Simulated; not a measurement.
**What is wrong with this input? (CsH)**

The input below was meant for crystalline CsH, with PBE, plane waves and PAW.

```yaml
crystal:
  lattice:
    - [0.0, 3.188, 3.188]
    - [3.188, 0.0, 3.188]
    - [3.188, 3.188, 0.0]
  atoms:
    - { symbol: Cs, position: [0.0560128692, 0.009662606, -0.0214839627] }
    - { symbol: H, position: [0.4930126654, 0.483722601, 0.4983899007] }
basis:
  ecutwfc: 420
kpoints:
  mp_grid: { grid: [6, 6, 6] }
hamiltonian:
  xc: pbe
scf:
  occupations: { method: gaussian, width: 0.02 }
output:
  forces: true
  stress: true
  eigenvalues: true
relax:
  adjacent_minimum: "off"
  f_tol: 0.005
  max_steps: 2
  cell: { stress_tol: 0.05 }
```

From the log (HF is the Harris–Foulkes energy, dr2 the density residual in eV):

```text
Space group: P1 (ITA 1), of the structure as read, at distance tolerance 4.0e-5 Å
k-points: 112 of 216 (time reversal used)
Initial density: superposition of atomic densities, corrected by the library's trained network
SCF iter   1: HF=-5686.928535 eV  Δρ=4.29e-4  dr2=1.51e-4
SCF iter   2: HF=-5686.928894 eV  Δρ=2.19e-4  dr2=3.61e-5
SCF iter   3: HF=-5686.928912 eV  Δρ=1.17e-4  dr2=8.06e-6
SCF iter   4: HF=-5686.928943 eV  Δρ=2.78e-5  dr2=6.08e-7
   ...
SCF 1 converged in 6 iterations: F = -5686.928943 eV  dr2 = 5.10e-8
relax step   1: F+E_penalty+E_count = -5686.92894276 eV  Δ(F+E_penalty+E_count) = +0.000e0 eV  max|allowed force component| = 1.707e-1 eV/Å  Δτ_max = 0.0000 Å  P = +0.476 GPa  Ω = 64.801 Å³  (6 SCF iters, dr2 threshold 1.00e-7 eV, accepted)
Crystal: 2 atoms, lattice volume = 66.054 Å³
Basis set: ecut = 420 eV, 1263 PW (Γ), exchange–correlation on 64×64×64 points (8 copies of the dense FFT grid, shifted against one another)
Initial density: handed on by an earlier stage of this run
SCF iter   6: HF=-5686.951964 eV  Δρ=1.37e-6  dr2=1.27e-9
SCF iter   7: HF=-5686.951964 eV  Δρ=3.51e-7  dr2=9.25e-11
SCF iter   8: F=-5686.951964 eV  HF=-5686.951964 eV  Δρ=1.08e-7  dr2=7.29e-12
SCF 2 converged in 8 iterations: F = -5686.951964 eV  dr2 = 7.29e-12
relax step   2: F+E_penalty+E_count = -5686.95196424 eV  Δ(F+E_penalty+E_count) = -2.302e-2 eV  max|allowed force component| = 5.988e-2 eV/Å  Δτ_max = 0.0843 Å  P = +0.120 GPa  Ω = 66.054 Å³  energy of the carried Pulay correction = -2.084e-4 eV  (8 SCF iters, accepted)
Step failed. What follows is not a result of the run: it is the report of the last solve that finished, which converged after 8 SCF iterations.
Free energy (F): -5686.951964 eV
E sigma→0 (E₀):  -5686.951964 eV
Fermi energy:    4.309674 eV
--- Forces (eV/Å), atoms counted from 1 ---
  atom   1  Cs    -0.00494693    -0.03382125    -0.05987915
  atom   2  H      0.00494688     0.03382087     0.05987829
--- Stress (GPa, compression-positive) ---
        0.069568      -0.000975      -0.001677
       -0.000975       0.090355      -0.011380
       -0.001677      -0.011380       0.119572
  P = ⅓ Tr σ = 0.0932 GPa (0.932 kbar)
```

Problem. Name the fault and the cure.

Solution. The fault is a relaxation cut at too few steps. Forces or stress still stood over their tolerances at the last step allowed. The cure is more steps.

The change to the input:

```diff
 relax:
-  max_steps: 2
+  max_steps: 100
```

Result of the mended run: a pressure of 0.01 GPa, a gap on the mesh of 2.36 eV.

Timing: of two timed runs behind this (inputs of 2 atoms; 1 unconverged or failed), the shorter lasted 6.6 s of wall time and the longer 22 s, on 2 threads (processor not recorded). The program was a development build.
